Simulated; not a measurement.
Ba2Ga2S5 — ⁷¹Ga NMR of the central transition

Cell: a structure deposited in the COD, ions relaxed with PBE at fixed cell.

```cif
data_Ba2Ga2S5
_symmetry_space_group_name_H-M 'C2/c'
_symmetry_Int_Tables_number 15
_cell_length_a 15.2940
_cell_length_b 14.7930
_cell_length_c 8.5800
_cell_angle_alpha 90.000
_cell_angle_beta 106.040
_cell_angle_gamma 90.000
loop_
_atom_site_label
_atom_site_type_symbol
_atom_site_symmetry_multiplicity
_atom_site_Wyckoff_symbol
_atom_site_fract_x
_atom_site_fract_y
_atom_site_fract_z
Ba1 Ba 8 f 0.1496 0.8674 0.8910
Ba5 Ba 8 f 0.3527 0.0778 0.8928
Ga9 Ga 8 f 0.4269 0.8042 0.8804
Ga13 Ga 8 f 0.6050 0.6233 0.9157
S17 S 4 e 0.5000 0.4709 0.2500
S19 S 8 f 0.5406 0.7224 0.0587
S23 S 4 e 0.5000 0.0965 0.2500
S25 S 8 f 0.3624 0.8797 0.0431
S29 S 8 f 0.3190 0.7103 0.7297
S33 S 8 f 0.7876 0.0435 0.4040
```

One atom of each set is listed; the run and its k-mesh use a cell of 36 atoms with edges of 10.64, 10.64, 8.58 Å.

The numbers come from a DFT calculation (PBE, plane waves and PAW, scalar-relativistic, 420 eV cutoff, Γ-centred 3×3×4 k-points, Fermi–Dirac smearing 0.02 eV).

⁷¹Ga has I = 3/2 and Q = 107.0 mb (Pyykkö 2018); at 28.2 T its Larmor frequency is ν₀ = 367.2 MHz. Only the quadrupole interaction is simulated: positions count from each site's isotropic chemical shift, and J coupling is left out, as are shift anisotropy and dipolar coupling, which fast spinning averages.

The Ga sites: Ga9 (4 atoms; 4 S at 2.22–2.32 Å); Ga13 (4 atoms; 4 S at 2.26–2.32 Å).

Fitted components of the simulated spectrum:

```tsv
component	|C_Q| (MHz)	η
A	4.83	0.65
B	8.36	0.74
```

**Question.** Which site most likely gives which component?

**Answer.** By the calculation, A is Ga13, B is Ga9. Like point charges on the first shell alone (each adding as 1/d³) would give the same order.

The run behind this (36 atoms in its input) needed 2.9 min (wall time) on 4 threads of Arm Neoverse V2. Command: `dft run input.yaml --threads 4 --pin off --max-ram 8192MiB --backend cpu --events-out ev --progress --plain --runs-dir out`. The host was shared, so the time is rough. The program was a development build.
